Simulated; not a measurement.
YCu under changes of volume

One of the cells (20.677 Å³/atom); the others are scaled copies at fixed shape and fractional positions:

```
CELL_PARAMETERS angstrom
3.45812 0.00000 0.00000
0.00000 3.45812 0.00000
0.00000 0.00000 3.45812
ATOMIC_POSITIONS crystal
Y 0.00000 0.00000 0.00000
Cu 0.50000 0.50000 0.50000
```

The cell comes from a database or a generator and needn't be the stable form of this composition.

| Property | Result |
| --- | --- |
| Program | unnamed code |
| Functional | PBE |
| Potentials or basis | all-electron LAPW, scalar-relativistic |
| Cutoff | 211 eV (chosen from the basis error) |
| Basis error allowed | 0.0005 eV/atom |
| k mesh | 8 × 8 × 8 |
| Occupations | fermi-dirac, width 0.05 eV |
| Spin | no spin polarisation |

```tsv
volume (Å³/atom)	energy over the lowest point (meV/atom)	pressure (GPa)
19.436	31.29	6.7
19.850	16.83	4.7
20.264	?	?
20.677	1.61	1.4
21.091	0.00	-0.1
21.504	1.89	-1.3
21.918	6.95	-2.5
```

Problem. What does the run at 20.264 Å³/atom give?

Solution. Energy over the lowest point 7.09 meV/atom; pressure 3.0 GPa.

Worked out: A Birch-Murnaghan fit of order 3 (a polynomial in V^(-2/3)) to the other rows has its minimum at 21.07 Å³/atom with B0 = V·E''(V) = 69 GPa and B' = 4.0. It gives 7.08 meV/atom at 20.264 Å³/atom, against the run's 7.09, and -dE/dV = 2.9 GPa, against 3.0.

Energies are extrapolated to zero smearing.

The runs don't all hold the same shells in valence.

Timing: 7 timed runs behind this (PBE single point; inputs of 2 atoms) took 6.3 to 6.8 s of wall time each (median 6.4 s), on one thread of AMD EPYC 9R14 (Zen 4). Launch command: `dft run input.yaml --threads 1 --pin off --max-ram 3072MiB --backend cpu --events-out ev --progress --plain --runs-dir out`. The hosts were shared, and the program was a development build.
